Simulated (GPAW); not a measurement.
Write an ASE script for GPAW 26.7.0 that does the following.

```yaml
Task: relaxation of cell and atoms
Functional: PBEsol
Dispersion: D3(BJ)+ATM
Potentials_or_basis: PAW data sets generated in the run's folder for this functional
Cutoff: 600 eV
Basis: pw
k_mesh: 7 × 7 × 7
Occupations: fermi-dirac, width 0.05 eV
Spin: no spin polarisation
Maxiter: 150
Optimizer: BFGS
Fmax: 0.02 eV/Å
Max_steps: 60
Convergence: density=1e-05 forces=0.0001
```

Cu3Pt:

```
Pt Cu
1.0
     3.71000    0.00000    0.00000
     0.00000    3.71000    0.00000
     0.00000    0.00000    3.71000
Pt Cu
1 3
Direct
  0.00000 0.00000 0.00000
  0.50000 0.50000 0.00000
  0.50000 0.00000 0.50000
  0.00000 0.50000 0.50000
```

One way to write it, as run:

run.py

```python
from ase import Atoms
from ase.calculators.mixing import SumCalculator
from ase.filters import FrechetCellFilter
from ase.io import write
from ase.optimize import BFGS
from dftd3.ase import DFTD3
from gpaw import GPAW, PW, setup_paths

setup_paths.insert(0, '.')

atoms = Atoms(['Pt', 'Cu', 'Cu', 'Cu'],
              cell=[[3.71, 0.0, 0.0],
                    [0.0, 3.71, 0.0],
                    [0.0, 0.0, 3.71]],
              scaled_positions=[[0.0, 0.0, 0.0],
                                [0.5, 0.5, 0.0],
                                [0.5, 0.0, 0.5],
                                [0.0, 0.5, 0.5]],
              pbc=True)

calc = GPAW(mode=PW(600),
            xc='PBEsol',
            kpts={'size': (7, 7, 7), 'gamma': True},
            occupations={'name': 'fermi-dirac', 'width': 0.05},
            nbands=45,
            convergence={'density': 1e-05, 'forces': 0.0001},
            maxiter=150,
            txt='gpaw.txt')
atoms.calc = SumCalculator([calc, DFTD3(damping='d3bj', params_tweaks=dict(method='pbesol', atm=True))])
opt = BFGS(FrechetCellFilter(atoms), trajectory='relax.traj', logfile='-')
done = opt.run(fmax=0.02, steps=60)
calc.write('gs.gpw')
write('result.traj', atoms)
print('Converged:', done)
print('Cell:', atoms.cell.cellpar().round(4))
print('Volume:', round(atoms.get_volume(), 4))
print(atoms.get_scaled_positions().round(5))
```

Potentials or basis: PAW data sets generated in the run's folder for this functional, pw.

Launch:

```bash
$ gpaw-setup -f PBEsol Cu Pt
$ OMP_NUM_THREADS=1 python run.py
```

Results of the run:

The relaxed volume is 12.12 Å³/atom. The relaxed cell is a = 3.647 Å, b = 3.647 Å, c = 3.647 Å, α = 90.00°, β = 90.00°, γ = 90.00°, the space group after relaxing (to 0.05 Å) is Pm-3m (No. 221) and the energy gained by relaxing is 19.7 meV/atom. The ionic steps are 4 and the pressure after relaxing is -0.1 GPa. The band gap on the k mesh is none (metal or under the smearing width) and the dispersion energy per atom is -0.505 eV.

Caveat: with these Cu and Au data sets, volumes or pressures lay over 1.5 % or 2 GPa off other programs in two to four cells of ten; the real-space grid changes only in steps as the cell moves; pairwise dispersion overbinds metals, which lowers pressure and volume.

Run time: 2.9 min on 1 thread of AMD EPYC 7R43 64-Core Processor (Zen 3), with other jobs on the host, peak memory 0.25 GiB.
